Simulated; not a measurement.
Calculated gradients around a point defect for Li2S with Cs replacing Li

Defect: Cs replacing Li, neutral cell, 24 atoms; a supercell of Li2S (antifluorite type, Fm-3m) built from a computed structure from the Materials Project (it need not be an observed phase), with the ions relaxed around the defect (PBE).

Space group F-43m (No. 216); a = 11.3407 Å.

| site | Wyckoff | site symmetry | x | y | z |
| --- | --- | --- | --- | --- | --- |
| Cs | 4d | -43m | 0.7500 | 0.7500 | 0.7500 |
| Li2 | 24f | 2.mm | 0.0000 | 0.7460 | 0.0000 |
| Li8 | 4c | -43m | 0.2500 | 0.2500 | 0.2500 |
| Li9 | 4a | -43m | 0.5000 | 0.0000 | 0.5000 |
| Li10 | 24g | 2.mm | 0.7500 | 0.0088 | 0.7500 |
| Li16 | 4b | -43m | 0.0000 | 0.5000 | 0.0000 |
| S17 | 16e | .3m | 0.3755 | 0.1245 | 0.3755 |
| S20 | 16e | .3m | 0.8914 | 0.8914 | 0.6086 |

One atom of each set is listed; the run and its k-mesh use a cell of 24 atoms with edges of 8.02, 8.02, 8.02 Å.

All values are calculated (DFT, PBE, plane waves and PAW, scalar-relativistic, 420 eV cutoff, Γ-centred 3×3×3 k-points, Fermi–Dirac smearing 0.01 eV), not measured.

V_zz is the principal component of the electric field gradient with the largest magnitude, η = (V_xx − V_yy)/V_zz and C_Q = eQV_zz/h.

Moments used: Q(133Cs) = -3.430 mb; Q(33S) = -69.40 mb; Q(7Li) = -40.10 mb.

Question: List the sites by distance from the defect with their parameters.

Answer: The run is not spin-polarised.

| site | atoms alike | distance (Å) | to the next image (Å) | V_zz (10²¹ V/m²) | η | C_Q (MHz) |
| --- | --- | --- | --- | --- | --- | --- |
| Cs | 1 | 0.00 | 8.02 | 0.00 | – | 0 |
| S20 | 4 | 2.78 | 5.97 | -7.67 | 0.00 | 12.9 |
| Li10 | 6 | 2.93 | 6.30 | 0.10 | 0.46 | -0.097 |
| Li2 | 6 | 4.01 | 4.01 | 0.058 | 0.80 | -0.056 |
| S17 | 4 | 4.70 | 4.70 | 0.38 | 0.00 | -0.637 |
| Li9 | 1 | 4.91 | 4.91 | 0.00 | – | 0 |
| Li16 | 1 | 4.91 | 4.91 | 0.00 | – | 0 |
| Li8 | 1 | 5.67 | 5.67 | 0.00 | – | 0 |

In the pure host every site is cubic and has no gradient, so all of these come from the defect and its images.

The impurity has 4 S at 2.78 Å.

The defect repeats with the cell of 24 atoms, so it feels its images. Li2, S17, Li9, Li16 and Li8 lie about as near to a second image as to the first, so V_zz and η there (zeros too) aren't those beside a lone defect. The relaxation keeps the site symmetry -43m of the start, so the impurity can't leave its site; a start off the site could end lower. With these PAW files V_zz is typically within 2 to 3 % of all-electron values, but misses above 10 % occur on Li. The cell keeps the host's lattice, and with the defect in it the PBE pressure is 8 GPa.

The run behind this (24 atoms in its input) took 58 s of wall time on one thread of Arm Neoverse V1. The command was `dft run input.yaml --threads 1 --pin off --max-ram 2560MiB --backend cpu --events-out ev --progress --plain --runs-dir out`. The machine was shared, so the time is rough. The program was a development build.
